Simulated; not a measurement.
TaGa3: pressure against volume

TaGa3, I4/mmm, a = 3.829 Å, c = 8.756 Å. The structure is a COD entry; whether it is the stable form wasn't checked. The program: PBE, PAW, 420 eV, Γ-centred 16×16×16 mesh on 4 atoms, Gaussian smearing 0.10 eV; no spin polarisation. Shape and atoms are relaxed at each volume; pressure is positive in compression.

| V (Å³/atom) | P (GPa) |
| --- | --- |
| 15.086 | 8.98 |
| 15.567 | 4.11 |
| 16.048 | 0.01 |
| 16.530 | -3.45 |
| 17.011 | ? |

Task: Take V0 = 16.048 Å³/atom, count pressures from its P0 = 0.01 GPa, fit the third-order Birch–Murnaghan form to the other rows, and predict the missing pressure.

Result: With the Eulerian strain f = ½[(V0/V)^(2/3) − 1] and y = (P − P0)/[3f(1 + 2f)^(5/2)], the form is the line y = B0 + 1.5 B0 (B0′ − 4) f. Rows (f, y): 0.02104, 128.2; 0.01025, 126.7; -0.00977, 124.0. Means f = 0.007173, y = 126.30; Σ(Δf)² = 0.0004888, ΣΔfΔy = 0.06655; the slope is their ratio. y = 125.3 + 136.1 f GPa, so B0 = 125.3 GPa and B0′ = 4 + 2 × (136.1)/(3 × 125.3) = 4.72. At V = 17.011, f = -0.01905, y = 122.71 and P = -6.35 GPa. The run gave -6.36 GPa, so the fit is 0.01 GPa too high, a small miss on the scale of the series. The form still works here, 33 % of the fitted range beyond its end.

Spin–orbit coupling is left out, which can shift energies with elements as heavy as these.

Cost: 5 runs of about 13 core-minutes in all, on AMD EPYC 7R43 (Zen 3) (shared hosts).